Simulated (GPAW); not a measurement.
Wanted: an ASE script for a GPAW 26.7.0 run.

```
Task                : relaxation of cell and atoms
Functional          : PBE
Dispersion          : D3
Potentials or basis : GPAW PAW data sets (gpaw-data 1.2.1)
Cutoff              : 600 eV
Basis               : pw
k mesh              : 5 × 5 × 2
Occupations         : fermi-dirac, width 0.05 eV
Spin                : no spin polarisation
Maxiter             : 150
Optimizer           : BFGS
Fmax                : 0.02 eV/Å
Max steps           : 60
Convergence         : density=1e-05 forces=0.0001
```

The structure of WS2 (Tungstenite) lies in POSCAR:

```
WS2
1.0
    3.1800000000      0.0000000000      0.0000000000
   -1.5900000000      2.7539607840      0.0000000000
    0.0000000000      0.0000000000     12.5000000000
W S
2 4
Direct
    0.6666666667      0.3333333333      0.7500000000
    0.3333333333      0.6666666667      0.2500000000
    0.6666666667      0.3333333333      0.3750000000
    0.3333333333      0.6666666667      0.8750000000
    0.6666666667      0.3333333333      0.1250000000
    0.3333333333      0.6666666667      0.6250000000
```

These files were run (other wordings do the same):

run.py

```python
from ase.calculators.mixing import SumCalculator
from ase.filters import FrechetCellFilter
from ase.io import read, write
from ase.optimize import BFGS
from dftd3.ase import DFTD3
from gpaw import GPAW, PW

atoms = read('POSCAR')

calc = GPAW(mode=PW(600),
            xc='PBE',
            kpts={'size': (5, 5, 2), 'gamma': True},
            occupations={'name': 'fermi-dirac', 'width': 0.05},
            nbands=46,
            convergence={'density': 1e-05, 'forces': 0.0001},
            maxiter=150,
            txt='gpaw.txt')
atoms.calc = SumCalculator([calc, DFTD3(method='pbe', damping='d3zero')])
opt = BFGS(FrechetCellFilter(atoms), trajectory='relax.traj', logfile='-')
done = opt.run(fmax=0.02, steps=60)
calc.write('gs.gpw')
write('result.traj', atoms)
print('Converged:', done)
print('Cell:', atoms.cell.cellpar().round(4))
print('Volume:', round(atoms.get_volume(), 4))
print(atoms.get_scaled_positions().round(5))
```

Potentials or basis: GPAW PAW data sets (gpaw-data 1.2.1), pw.

Launch:

```console
$ OMP_NUM_THREADS=1 python run.py
```

Results of the run:

```json
{
 "Relaxed volume": "18.02 Å³/atom",
 "Relaxed cell": "a = 3.171 Å, b = 3.171 Å, c = 12.416 Å, α = 90.00°, β = 90.00°, γ = 120.00°",
 "Space group after relaxing (to 0.05 Å)": "P6_3/mmc (No. 194)",
 "Energy gained by relaxing": "0.8 meV/atom",
 "Ionic steps": "13",
 "Pressure after relaxing": "0.0 GPa",
 "Largest force after relaxing": "0.005 eV/Å",
 "Band gap on the k mesh": "1.08 eV, indirect (least direct gap 2.28 eV)",
 "Dispersion energy per atom": "-0.251 eV"
}
```

Caveat: the k mesh is coarse (spacing up to 0.46 Å⁻¹), so the values aren't converged; the real-space grid changes only in steps as the cell moves; spin-orbit coupling is left out, which moves the levels of the heavy elements; an odd mesh through Γ misses points on the zone boundary, where band edges often lie.

It took 7.1 min on 1 thread of Arm Neoverse V1, on a shared host, peak memory 0.28 GiB.
